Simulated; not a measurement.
The system is BaHCl.

```
CELL_PARAMETERS angstrom
4.40800 0.00000 0.00000
0.00000 4.40800 0.00000
0.00000 0.00000 7.20200
ATOMIC_POSITIONS crystal
Ba 0.50000 0.00000 0.78500
Ba 0.00000 0.50000 0.21500
Cl 0.50000 0.00000 0.35000
Cl 0.00000 0.50000 0.65000
H 0.50000 0.50000 0.00000
H 0.00000 0.00000 0.00000
```

Base run:

| Property | Result |
| --- | --- |
| Program | unnamed code |
| Functional | PBEsol |
| Potentials or basis | all-electron LAPW, scalar-relativistic |
| Cutoff | 135 eV |
| Density cutoff | 541 eV |
| Basis error allowed | 0.002 eV/atom |
| k mesh | 6 × 6 × 4 |
| Occupations | fermi-dirac, width 0.05 eV |
| Spin | no spin polarisation |

Its results: band gap on the k mesh 3.11 eV, direct; pressure -1.6 GPa; largest force 0.283 eV/Å.

Problem. After a change of settings the same cell gave: band gap on the k mesh 3.65 eV, direct; pressure 0.1 GPa; largest force 0.367 eV/Å. Which change was it?
A. basis error allowed from 0.002 eV/atom to 0.001 eV/atom
B. functional from PBEsol to LDA
C. functional from PBEsol to r2SCAN

Solution. C.

r2SCAN gives the wider gap, since meta-GGAs in the generalised Kohn-Sham scheme recover part of the derivative discontinuity.

Caveats: spin-orbit coupling is left out, which moves the levels of the heavy elements.

Not every run made on this cell is shown here.

Wall time of the runs with 6 atoms in the input: PBEsol single point, 7.7 s; LDA band structure, 20 s; PBEsol band structure, 22 s; r2SCAN band structure, 24 s. They ran on 4 threads of Intel Xeon Platinum 8375C (Ice Lake) or Intel Xeon at 2.5 GHz (Skylake/Cascade Lake). The times give a sense of scale, and aren't a controlled comparison. The hosts were shared with other jobs. The program was a development build.
